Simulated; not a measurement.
**AgO: one input, then a changed one**

The cell comes from COD entry 7109246, which wasn't checked; take it as a given geometry. The listed cell was then made from it by scaling, straining or moving an atom.

First run: DFT, PBE, PAW with the program's default frozen-core files, scalar-relativistic.

Command: `dft run input.yaml --threads 1 --pin off --max-ram 2048MiB --backend cpu --events-out ev --progress --plain --runs-dir out` The run took 12 s on 1 thread of Arm Neoverse V1, on a shared host.

```yaml
crystal:
  lattice:
    - [0.0, 2.4705732478, 2.4705732478]
    - [2.4705732478, 0.0, 2.4705732478]
    - [2.4705732478, 2.4705732478, 0.0]
  atoms:
    - { symbol: Ag, position: [0.0, 0.0, 0.0] }
    - { symbol: O, position: [0.25, 0.25, 0.25] }
kpoints:
  mp_grid: { grid: [9, 9, 9] }
scf:
  occupations: { method: fermi_dirac, width: 0.02 }
hamiltonian:
  xc: pbe
  pseudopotentials: { kind: paw }
output:
  forces: true
  stress: true
  efg: { contact_densities: true }
relax:
  f_tol: 0.005
  max_steps: 80
  cell: {}
```

Result: converged; relaxed volume 16.049 Å³/atom; 38 SCF iterations in all.

The input is then changed:

```diff
@@ -10,5 +10,5 @@
   mp_grid: { grid: [9, 9, 9] }
 scf:
-  occupations: { method: fermi_dirac, width: 0.02 }
+  occupations: { method: fermi_dirac, width: 0.1 }
 hamiltonian:
   xc: pbe
@@ -18,4 +18,8 @@
   stress: true
   efg: { contact_densities: true }
+  write_density: true
+  write_potential: true
+  elf: true
+  volumetric_format: npy
 relax:
   f_tol: 0.005
```

(1) Predict the outcome of the changed run.

Results:

(1) It converged; energy at zero smearing +0.2 meV/atom from the first run; relaxed volume 16.097 Å³/atom; 39 SCF iterations in all.
